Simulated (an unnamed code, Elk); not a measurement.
# HfN: Fourier components of the all-electron density

```yaml
crystal:
  lattice:
    - [0.00000, 2.25586, 2.25586]
    - [2.25586, 0.00000, 2.25586]
    - [2.25586, 2.25586, 0.00000]
  atoms:
    - { symbol: Hf, position: [0.00000, 0.00000, 0.00000] }
    - { symbol: N, position: [0.50000, 0.50000, 0.50000] }
```

Atoms are numbered in the order listed.

Structure from Materials Project entry mp-2828 (possibly hypothetical), not relaxed further.

Spin polarisation is left out, and whether a magnetic state lies lower isn't shown here.

Spin–orbit coupling is left out, though it moves levels of the heavy atoms by tenths of an eV or more.

Computed with DFT, PBE, all-electron APW+lo, Dirac cores, scalar-relativistic bands in Elk 11.2.3 with local patches.

The runs use a Γ-centred 13×13×13 k mesh, Fermi–Dirac smearing of 0.0816 eV, R·Kmax = 8 on the mean sphere radius, lmax = 10, no spin polarisation; the unnamed code's LAPW agrees with Elk's plain run of this crystal in finding no gap (where the two part, Elk's levels and gaps are left out).

|F| is in electrons for the cell listed above (2 atoms), for atoms at rest (no thermal factor, no anomalous dispersion); h k l refer to that cell's reciprocal vectors, one member of each set of equal d and |F|.

```tsv
h k l	count	d (Å)	sin θ/λ (1/Å)	F modulus (e)
1 0 0	8	2.6048	0.192	?
0 1 1	6	2.2559	0.222	63.70
1 -1 0	12	1.5951	0.313	56.19
1 -1 1	24	1.3603	0.368	47.04
0 0 2	8	1.3024	0.384	51.09
2 2 0	6	1.1279	0.443	47.27
2 -1 0	24	1.0351	0.483	40.99
1 2 -1	24	1.0089	0.496	44.27
3 1 0	24	0.9210	0.543	?
1 -2 -2	24	0.8683	0.576	36.72
3 3 3	8	0.8683	0.576	36.75
2 0 -2	12	0.7976	0.627	?
```

(1) Fill in the row 3 1 0.

(2) Fill in the row 2 0 -2.

(3) Fill in the row 1 0 0.

(4) What is F(000)?

Answers

(1) |F| = 41.82 e.

(2) |F| = 37.94 e.

(3) |F| = 56.32 e.

(4) The number of electrons in the cell, 79.

Wall time of the runs with 2 atoms in the input: unnamed code, 46 s on one thread (processor not recorded). Some hosts were shared with other jobs. The unnamed code was a development build.
